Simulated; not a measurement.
# YbSe under changes of volume

One of the cells (25.244 Å³/atom); the others are scaled copies at fixed shape and fractional positions:

```
Yb Se
1.0
     0.00000    2.93350    2.93350
     2.93350    0.00000    2.93350
     2.93350    2.93350    0.00000
Yb Se
1 1
Direct
  0.00000 0.00000 0.00000
  0.50000 0.50000 0.50000
```

```yaml
Program: an electronic-structure code
Functional: r2SCAN
Potentials_or_basis: built-in PAW
Cutoff: "500 eV (not typed: the program's choice for these potentials)"
k_mesh: 8 × 8 × 8
Occupations: fermi-dirac, width 0.05 eV
Spin: collinear spin, ferromagnetic start
Starting_moments: "[1.0, 0.0] μB"
```

| volume (Å³/atom) | energy over the lowest point (meV/atom) | pressure (GPa) |
| --- | --- | --- |
| 23.729 | 6.84 | 2.4 |
| 24.234 | 1.42 | 1.1 |
| 24.739 | 0.00 | -0.1 |
| 25.244 | ? | ? |
| 25.749 | 7.49 | -2.2 |
| 26.254 | 15.70 | -3.0 |
| 26.759 | 26.47 | -3.8 |

Q: What does the run at 25.244 Å³/atom give?

A: Energy over the lowest point 2.15 meV/atom; pressure -1.2 GPa.

Worked out: A Birch-Murnaghan fit of order 3 (a polynomial in V^(-2/3)) to the other rows has its minimum at 24.68 Å³/atom with B0 = V·E''(V) = 56 GPa and B' = 4.4. It gives 2.15 meV/atom at 25.244 Å³/atom, against the run's 2.15, and -dE/dV = -1.2 GPa, against -1.2.

Energies are extrapolated to zero smearing.

Caveats: the magnetic or orbital state may not be the lowest; without U or exact exchange the f levels are misplaced, which can close gaps and shift moments and volumes; the PAW data sets come from PBE, with cores solved anew for the run's functional, which leaves a small shift of forces and pressure; the starting moments weren't kept.

Run times: 7 timed runs behind this (r2SCAN single point; inputs of 2 atoms) took 8.9 to 19 s of wall time each (median 13 s), on 2 threads of Intel Xeon Platinum 8375C (Ice Lake). Launch command: `dft run input.yaml --threads 2 --pin off --max-ram 5632MiB --backend cpu --events-out ev --progress --plain --runs-dir out`. The hosts were shared with other jobs. The program was a development build.
